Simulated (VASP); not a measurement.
# Ta2Si (I4/mcm) in VASP: further runs

One crystal, Ta2Si, is run at these levels: PBE; tasks: single point.

All numbers are computed with VASP 6.6.1; they aren't measurements. Logs are shortened: lines on timing, memory, paths and dates and some standing lists are left out, and cuts for length are marked.

### Step 1. Starting point

Symmetry: I4/mcm, No. 140, tetragonal system. The conventional cell has a = 6.193 Å, b = 6.193 Å, c = 5.083 Å, α = 90.00°, β = 90.00°, γ = 90.00°. Around Ta (site symmetry m2m) lie 4 Si at 2.64 Å and 3 Ta at 2.86 to 2.96 Å. Around Si (site symmetry 422) lie 2 Si at 2.54 Å and 8 Ta at 2.64 Å.

The cell comes from a database or a generator and needn't be the stable form of this composition.

### Step 2. Single point, PBE

Contents of INCAR:

```
PREC = Accurate
ENCUT = 520
EDIFF = 1E-6
ISMEAR = 0
SIGMA = 0.15
LREAL = F
LASPH = T
NELM = 100
ALGO = Fast
ISIF = 2
LWAVE = F
LCHARG = F
GGA = PE
NBANDS = 35
```

Contents of KPOINTS:

```
regular mesh
0
Gamma
  10 10 10
```

Contents of POSCAR:

```
Ta2Si
1.0
   -3.0963298094      3.0963298094      2.5412554954
    3.0963298094     -3.0963298094      2.5412554954
    3.0963298094      3.0963298094     -2.5412554954
Ta Si
4 2
Direct
    0.6633159322      0.8366840678      0.5000000000
    0.8366840678      0.3366840678      0.1733681356
    0.3366840678      0.1633159322      0.5000000000
    0.1633159322      0.6633159322      0.8266318644
    0.2500000000      0.2500000000      0.0000000000
    0.7500000000      0.7500000000      0.0000000000
```

Potentials or basis: VASP PAW PBE potentials, release 64 (Ta_pv, Si).

On the command line:

```console
cat potpaw_PBE.64/Ta_pv/POTCAR potpaw_PBE.64/Si/POTCAR > POTCAR
mpirun -np 1 vasp_std > vasp.out
```

OUTCAR:

```text
PREC = Accurate
   ENCUT = 520
   EDIFF = 1E-6
   ISMEAR = 0
   LREAL = F
   LASPH = T
   NELM = 100
   ISIF = 2
   GGA = PE

 ion  position               nearest neighbor table
   1  0.663  0.837  0.500-   5 2.64   6 2.64   6 2.64   5 2.64   3 2.86   3 2.96   3 2.96   4 3.25
                             2 3.25   4 3.25   2 3.25   4 3.28   2 3.28   4 3.28   2 3.28
   2  0.837  0.337  0.173-   5 2.64   6 2.64   6 2.64   5 2.64   4 2.86   4 2.96   4 2.96   3 3.25
                             1 3.25   1 3.25   3 3.25   3 3.28   1 3.28   3 3.28   1 3.28
   3  0.337  0.163  0.500-   6 2.64   5 2.64   5 2.64   6 2.64   1 2.86   1 2.96   1 2.96   4 3.25
                             2 3.25   4 3.25   2 3.25   4 3.28   2 3.28   2 3.28   4 3.28
   4  0.163  0.663  0.827-   6 2.64   5 2.64   5 2.64   6 2.64   2 2.86   2 2.96   2 2.96   1 3.25
                             3 3.25   3 3.25   1 3.25   3 3.28   1 3.28   1 3.28   3 3.28
   5  0.250  0.250  0.000-   6 2.54   6 2.54   2 2.64   3 2.64   4 2.64   2 2.64   3 2.64   4 2.64
                             1 2.64   1 2.64
   6  0.750  0.750  0.000-   5 2.54   5 2.54   1 2.64   2 2.64   4 2.64   3 2.64   1 2.64   3 2.64
                             4 2.64   2 2.64

  LATTYP: Found a body centered tetragonal cell.
 ALAT       =     6.1926596188
 C/A-ratio  =     0.8207315279

  Lattice vectors:

 A1 = (  -3.0963298094,   3.0963298094,   2.5412554954)
 A2 = (   3.0963298094,  -3.0963298094,   2.5412554954)
 A3 = (   3.0963298094,   3.0963298094,  -2.5412554954)

Analysis of symmetry for initial positions (statically):
=====================================================================
 Subroutine PRICEL returns:
 Original cell was already a primitive cell.

 Routine SETGRP: Setting up the symmetry group for a
 body centered tetragonal supercell.

 Subroutine GETGRP returns: Found 16 space group operations
 (whereof  8 operations were pure point group operations)
 out of a pool of 16 trial point group operations.

The static configuration has the point symmetry C_4h.
 The point group associated with its full space group is D_4h.

Analysis of symmetry for dynamics (positions and initial velocities):
=====================================================================
 Subroutine PRICEL returns:
 Original cell was already a primitive cell.

 Routine SETGRP: Setting up the symmetry group for a
 body centered tetragonal supercell.

 Subroutine GETGRP returns: Found 16 space group operations
 (whereof  8 operations were pure point group operations)
 out of a pool of 16 trial point group operations.

The dynamic configuration has the point symmetry C_4h.
 The point group associated with its full space group is D_4h.

 Subroutine INISYM returns: Found 16 space group operations
 (whereof  8 operations are pure point group operations),
 and found     1 'primitive' translations

----------------------------------------------------------------------------------------

                                     Primitive cell

  volume of cell :      97.4547

  direct lattice vectors                    reciprocal lattice vectors
    -3.096329809  3.096329809  2.541255495     0.000000000  0.161481506  0.196753141
     3.096329809 -3.096329809  2.541255495     0.161481506  0.000000000  0.196753141
     3.096329809  3.096329809 -2.541255495     0.161481506  0.161481506  0.000000000

  length of vectors
     5.062854538  5.062854538  5.062854538     0.254535017  0.254535017  0.228369336

  position of ions in fractional coordinates (direct lattice)
     0.663315932  0.836684068  0.500000000
     0.836684068  0.336684068  0.173368136
     0.336684068  0.163315932  0.500000000
     0.163315932  0.663315932  0.826631864
     0.250000000  0.250000000  0.000000000
     0.750000000  0.750000000  0.000000000

  ion indices of the primitive-cell ions
   primitive index   ion index
                 1           1
                 2           2
                 3           3
                 4           4
                 5           5
                 6           6

----------------------------------------------------------------------------------------

 KPOINTS: regular mesh

Automatic generation of k-mesh.
 Grid dimensions read from file:
 generate k-points for:   10   10   10

 Generating k-lattice:

  Cartesian coordinates                     Fractional coordinates (reciprocal lattice)
     0.000000000  0.016148151  0.019675314     0.100000000 -0.000000000  0.000000000
     0.016148151  0.000000000  0.019675314    -0.000000000  0.100000000  0.000000000
     0.016148151  0.016148151  0.000000000     0.000000000  0.000000000  0.100000000

  Length of vectors
     0.025453502  0.025453502  0.022836934

  Shift w.r.t. Gamma in fractional coordinates (k-lattice)
     0.000000000  0.000000000  0.000000000

 Subroutine IBZKPT returns following result:
 ===========================================

 Found    102 irreducible k-points:

 Following reciprocal coordinates:
            Coordinates               Weight
  0.000000  0.000000  0.000000      1.000000
  0.100000 -0.000000  0.000000      8.000000
  0.200000 -0.000000  0.000000      8.000000
  0.300000  0.000000 -0.000000      8.000000
  0.400000  0.000000 -0.000000      8.000000
  0.500000  0.000000 -0.000000      4.000000
[... 16 lines left out ...]
  0.300000  0.300000 -0.000000      8.000000
  0.400000  0.300000 -0.000000     16.000000
 [... further k-points ...]
   k-points           NKPTS =    102   k-points in BZ     NKDIM =    102   number of bands    NBANDS=     35
   number of dos      NEDOS =    301   number of ions     NIONS =      6
   total plane-waves  NPLWV =  64000
   dimension x,y,z NGX =    40 NGY =   40 NGZ =   40
   dimension x,y,z NGXF=    80 NGYF=   80 NGZF=   80
   ions per type =               4   2
   NGX,Y,Z   is equivalent  to a cutoff of  13.13, 13.13, 13.13 a.u.
   NGXF,Y,Z  is equivalent  to a cutoff of  26.27, 26.27, 26.27 a.u.
 SYSTEM =  unknown system
   PREC   = accura    normal or accurate (medium, high low for compatibility)
   ISTART =      0    job   : 0-new  1-cont  2-samecut
   ICHARG =      2    charge: 1-file 2-atom 10-const
   ISPIN  =      1    spin polarized calculation?
   LNONCOLLINEAR =      F non collinear calculations
   LSORBIT =      F    spin-orbit coupling
   LASPH  =      T    aspherical Exc in radial PAW
   ENCUT  =  520.0 eV  38.22 Ry    6.18 a.u.   9.41  9.41  9.41*2*pi/ulx,y,z
   NELM   =    100;   NELMIN=  2; NELMDL= -5     # of ELM steps
   EDIFF  = 0.1E-05   stopping-criterion for ELM
   LREAL  =      F    real-space projection
   EDIFFG = 0.1E-04   stopping-criterion for IOM
   NSW    =      0    number of steps for IOM
   IBRION =     -1    ionic relax: 0-MD 1-quasi-New 2-CG
   NFREE  =      0    steps in history (QN), initial steepest desc. (CG)
   ISIF   =      2    stress and relaxation
   ISYM   =      2    0-nonsym 1-usesym 2-fastsym
   POTIM  = 0.5000    time-step for ionic-motion
   TEBEG  =    0.0;   TEEND  =   0.0 temperature during run
   PSTRESS=    0.0 pullay stress
   NELECT =      52.0000    total number of electrons
   NUPDOWN=      -1.0000    fix difference up-down
   EMIN   =  10.00;   EMAX   =-10.00  energy-range for DOS
   EFERMI =   0.00;   METHOD = LEGACY
   ISMEAR =     0;   SIGMA  =   0.15  broadening in eV -4-tet -1-fermi 0-gaus
   EFERMI_NEDOS =   21; number of points for ismear=-14 and -15
   IALGO  =     68    algorithm
   IMIX   =      4    mixing-type and parameters
     AMIX     =   0.40;   BMIX     =  1.00
     AMIX_MAG =   1.60;   BMIX_MAG =  1.00
  volume/ion in A,a.u.               =      16.24       109.61
  Fermi-wavevector in a.u.,A,eV,Ry     =   1.327828  2.509230 23.988788  1.763126
  Thomas-Fermi vector in A             =   2.457111
   LORBIT       =      0    0 simple, 1 ext, 2 COOP (PROOUT), +10 PAW based schemes
   GGA     = PE    functional components
   LHFCALC =     F    Hartree Fock is set to
   AEXX    =    0.0000 exact exchange contribution
   IVDW    =     0    specifies the selected vdW correction
   LEPSILON=     F    determine dielectric tensor
   LRPA    =     F    only Hartree local field effects (RPA)
 non-spin polarized calculation
 RMM-DIIS sequential band-by-band and
 Gauss-broadening in eV      SIGMA  =   0.15
  energy-cutoff  :      520.00
  volume of cell :       97.45
 maximum number of plane-waves:      2653
 NGX is ok and might be reduce to    40
   NGX = 19   NGY = 19   NGZ = 19

 number of electron      51.9999998 magnetization

 Free energy of the ion-electron system (eV)
  ---------------------------------------------------
  ext. energy  EPLUGINS =         0.00000000
  ---------------------------------------------------
  free energy    TOTEN  =       -61.46560284 eV

  energy without entropy =      -61.42819566  energy(sigma->0) =      -61.44689925

 E-fermi :   7.4413     XC(G=0): -12.3736

 val. band max:        7.4402477349   @ k =  -0.2000   0.2000   0.2000
 cond. band min:       7.4441505479   @ k =  -0.4000   0.4000   0.4000
 fundamental gap:      0.0039028129
 Fermi energy:         7.4412553357

 k-point     1 :       0.0000    0.0000    0.0000
  band No.  band energies     occupation
      1     -27.1353      2.00000
      2     -27.1353      2.00000
      3     -27.1233      2.00000
      4     -27.0774      2.00000
      5     -27.0774      2.00000
      6     -27.0463      2.00000
[... 27 lines left out ...]
     34      11.6978      0.00000
     35      12.8225      0.00000

 k-point     2 :       0.1000   -0.0000    0.0000
  band No.  band energies     occupation
      1     -27.1586      2.00000
      2     -27.1566      2.00000
      3     -27.1259      2.00000
      4     -27.0567      2.00000
      5     -27.0522      2.00000
      6     -27.0465      2.00000
[... 27 lines left out ...]
     34      11.4582      0.00000
     35      12.7167      0.00000

 k-point     3 :       0.2000   -0.0000    0.0000
  band No.  band energies     occupation
      1     -27.1886      2.00000
      2     -27.1872      2.00000
      3     -27.1388      2.00000
      4     -27.0506      2.00000
      5     -27.0242      2.00000
      6     -27.0125      2.00000
[... 27 lines left out ...]
     34      11.6279      0.00000
     35      12.1815      0.00000

 k-point     4 :       0.3000    0.0000   -0.0000
  band No.  band energies     occupation
      1     -27.2146      2.00000
      2     -27.2118      2.00000
      3     -27.1320      2.00000
      4     -27.0502      2.00000
      5     -27.0257      2.00000
      6     -26.9700      2.00000
[... 27 lines left out ...]
     34      11.3936      0.00000
     35      11.8023      0.00000

 k-point     5 :       0.4000    0.0000   -0.0000
  band No.  band energies     occupation
      1     -27.2306      2.00000
      2     -27.2287      2.00000
      3     -27.0990      2.00000
      4     -27.0406      2.00000
      5     -27.0404      2.00000
      6     -26.9520      2.00000
[... 638 lines left out ...]
 k-point    22 :      -0.2000    0.2000    0.0000
  band No.  band energies     occupation
      1     -27.1697      2.00000
      2     -27.1337      2.00000
      3     -27.1106      2.00000
      4     -27.0896      2.00000
      5     -27.0781      2.00000
      6     -27.0250      2.00000
[... 27 lines left out ...]
     34      11.7946      0.00000
     35      12.1873      0.00000

 k-point    23 :       0.3000    0.3000   -0.0000
  band No.  band energies     occupation
      1     -27.2366      2.00000
      2     -27.1638      2.00000
      3     -27.1264      2.00000
      4     -27.0665      2.00000
      5     -27.0493      2.00000
      6     -26.9747      2.00000
[... 27 lines left out ...]
     34      10.9200      0.00000
     35      11.8842      0.00000

 k-point    24 :       0.4000    0.3000   -0.0000
  band No.  band energies     occupation
      1     -27.2199      2.00000
      2     -27.1589      2.00000
      3     -27.1383      2.00000
      4     -27.0681      2.00000
      5     -27.0350      2.00000
      6     -26.9796      2.00000
[... 27 lines left out ...]
     34      11.1025      0.00000
     35      11.7358      0.00000

 [... further k-points ...]

------------------------ aborting loop because EDIFF is reached ----------------------------------------

  FORCE on cell =-STRESS in cart. coord.  units (eV):
  Direction    XX          YY          ZZ          XY          YZ          ZX
  --------------------------------------------------------------------------------------
  -------------------------------------------------------------------------------------
  Total        0.0620215      0.0620215      0.1065560      0.0000000     -0.0000000      0.0000000
  in kB        1.0196474      1.0196474      1.7518041      0.0000000     -0.0000000      0.0000000
  external PRESSURE =       1.2636996 kB  Pullay stress =       0.0000000 kB

 VOLUME and BASIS-vectors are now :
 -----------------------------------------------------------------------------
  energy-cutoff  :      520.00
  volume of cell :       97.45
      direct lattice vectors                 reciprocal lattice vectors
    -3.096329809  3.096329809  2.541255495     0.000000000  0.161481506  0.196753141
     3.096329809 -3.096329809  2.541255495     0.161481506  0.000000000  0.196753141
     3.096329809  3.096329809 -2.541255495     0.161481506  0.161481506  0.000000000

 POSITION                                       TOTAL-FORCE (eV/Angst)
 -----------------------------------------------------------------------------------
      2.08497      1.01136      2.54126         0.006325     -0.006325     -0.000000
     -1.01136      2.08497      2.54126         0.006325      0.006325      0.000000
      1.01136      2.08497      0.00000        -0.006325      0.006325     -0.000000
      4.10769      1.01136      0.00000        -0.006325     -0.006325     -0.000000
      0.00000      0.00000      1.27063        -0.000000     -0.000000     -0.000000
      0.00000      0.00000      3.81188        -0.000000     -0.000000     -0.000000
 -----------------------------------------------------------------------------------
    total drift:                                0.000000     -0.000000     -0.000000

  FREE ENERGIE OF THE ION-ELECTRON SYSTEM (eV)
  ---------------------------------------------------
  free  energy   TOTEN  =       -61.4656028363 eV

  energy  without entropy=      -61.4281956601  energy(sigma->0) =      -61.44689925
```

It took 6.8 min on 1 thread of Intel Xeon Platinum 8488C (Sapphire Rapids), shared host; peak memory 0.43 GiB.

Results:

| Property | Result |
| --- | --- |
| Free energy | -61.4656 eV |
| Pressure | 0.1 GPa |
| Largest force | 0.009 eV/Å |
| Band gap on the k mesh | none (metal or under the smearing width) |

Forces on the atoms (eV/Å):
```
Ta   0.006 -0.006  0.000
Ta   0.006  0.006  0.000
Ta  -0.006  0.006  0.000
Ta  -0.006 -0.006  0.000
Si   0.000  0.000  0.000
Si   0.000  0.000  0.000
```

The run has no spin-orbit coupling, so splittings on Ta are missing.

### Step 3. Single point, PBE

Contents of INCAR:

```
  ALGO = Fast
  EDIFF = 1E-6
  ENCUT = 520
  GGA = PE
  ISIF = 2
  ISMEAR = 0
  LASPH = True
  LCHARG = False
  LREAL = False
  LWAVE = False
  NBANDS = 35
  NELM = 100
  PREC = Accurate
  SIGMA = 0.1
```

Contents of KPOINTS:

```
k-points
0
Gamma
  10 10 10
```

POSCAR is that of step 2.

Potentials or basis: VASP PAW PBE potentials, release 64 (Ta_pv, Si).

On the command line:

```console
cat potpaw_PBE.64/Ta_pv/POTCAR potpaw_PBE.64/Si/POTCAR > POTCAR
mpirun -np 1 vasp_std > vasp.out
```

Wall time 7 min (1 thread of Intel Xeon Platinum 8488C (Sapphire Rapids), shared host); peak memory 0.42 GiB.

It converged, with:

* Free energy: -61.4553 eV
* Pressure: 0.1 GPa
* Band gap on the k mesh: none (metal or under the smearing width)

Forces on the atoms (eV/Å):
```
Ta   0.002 -0.002  0.000
Ta   0.002  0.002  0.000
Ta  -0.002  0.002  0.000
Ta  -0.002 -0.002  0.000
Si   0.000  0.000  0.000
Si   0.000  0.000  0.000
```

Levels at points of the mesh, in eV from the Fermi level:
```csv
k point,band 23,band 24,band 25,band 26,band 27,band 28,band 29,band 30
"(0.00, 0.00, 0.00)",-2.45,-2.00,0.20,0.21,0.89,1.31,1.31,1.55
"(0.50, 0.00, 0.00)",-1.93,-1.93,-1.07,-1.07,0.68,0.68,1.86,1.86
"(0.50, 0.50, 0.00)",-1.95,-1.45,-0.18,0.03,0.08,0.65,1.31,1.77
"(0.50, 0.50, 0.50)",-1.04,-1.02,-0.98,-0.98,-0.20,0.25,0.71,0.71
```

Spin-orbit coupling is left out, which matters for the levels of Ta.
